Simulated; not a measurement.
Molecular dynamics on a 1×1×1 supercell (3 atoms) of K₂Se (Fm-3m), relaxed with r2SCAN. Forces come from r2SCAN: constant energy and volume (NVE), velocities drawn at 100 K, steps of 2 fs. Classical nuclei, no spin polarisation; a few dozen steps show the first response, not equilibrium.

```yaml
crystal:
  lattice:
    - [0.0, 3.8404792982, 3.8404792982]
    - [3.8404792982, 0.0, 3.8404792982]
    - [3.8404792982, 3.8404792982, 0.0]
  atoms:
    - { symbol: K, position: [0.25, 0.25, 0.25] }
    - { symbol: K, position: [0.75, 0.75, 0.75] }
    - { symbol: Se, position: [0.0, 0.0, 0.0] }
kpoints:
  mp_grid: { grid: [4, 4, 4] }
hamiltonian:
  xc: r2scan
scf:
  occupations: { method: fermi_dirac, width: 0.02 }
md:
  ensemble: nve
  temperature: 100
  timestep: 2.0
  n_steps: 30
  initial_velocities: maxwell_boltzmann
  seed: 4298
```

Run as `dft run input.yaml --threads 4 --pin off --max-ram 3686MiB --backend cpu --events-out ev --progress --plain --runs-dir out`. It took 110 s on 4 threads of Arm Neoverse V1, on a shared host; peak host memory 0.69 GiB.

```csv
step,t (fs),T (K),free energy F from step 0 (meV/atom),kinetic energy (meV/atom),largest force (eV/Å)
0,0,100,0.0,8.6,0.00
1,2,100,0.0,8.6,0.01
2,4,99,0.1,8.5,0.02
3,6,98,0.2,8.5,0.03
4,8,97,0.3,8.3,0.04
5,10,95,0.4,8.2,0.05
6,12,93,0.6,8.0,0.06
7,14,90,0.9,7.8,0.07
8,16,87,1.1,7.5,0.08
9,18,84,1.4,7.2,0.09
10,20,81,1.7,6.9,0.10
11,22,77,2.0,6.6,0.11
12,24,73,2.3,6.3,0.12
13,26,69,2.7,5.9,0.12
14,28,64,3.1,5.6,0.13
15,30,60,3.4,5.2,0.14
16,32,56,3.8,4.8,0.15
17,34,51,4.2,4.4,0.15
18,36,47,4.6,4.0,0.16
19,38,42,5.0,3.6,0.17
20,40,38,5.4,3.3,0.17
21,42,34,5.7,2.9,0.18
22,44,29,6.1,2.5,0.18
23,46,26,6.4,2.2,0.19
24,48,22,6.7,1.9,0.19
25,50,18,7.0,1.6,0.20
26,52,15,7.3,1.3,0.20
27,54,12,7.6,1.0,0.20
28,56,9,7.8,0.8,0.21
29,58,7,8.0,0.6,0.21
30,60,5,8.2,0.5,0.21
```

The temperature goes from 100 K to 5 K in 60 fs. The atoms start on their lattice sites with kinetic energy alone, so much of it first passes into potential energy. The conserved energy stays within 0.00 meV an atom. By the last step the atoms have moved 0.08 Å in the root mean square, the drift of the whole cell taken out, 0.10 Å at most.

Positions (Å) and forces (eV/Å) at step 30:
```
K    1.854   1.867   1.995     0.131   0.082  -0.142
K    5.734   5.816   5.709     0.072  -0.126   0.119
Se   0.046  -0.001  -0.011    -0.203   0.044   0.023
```
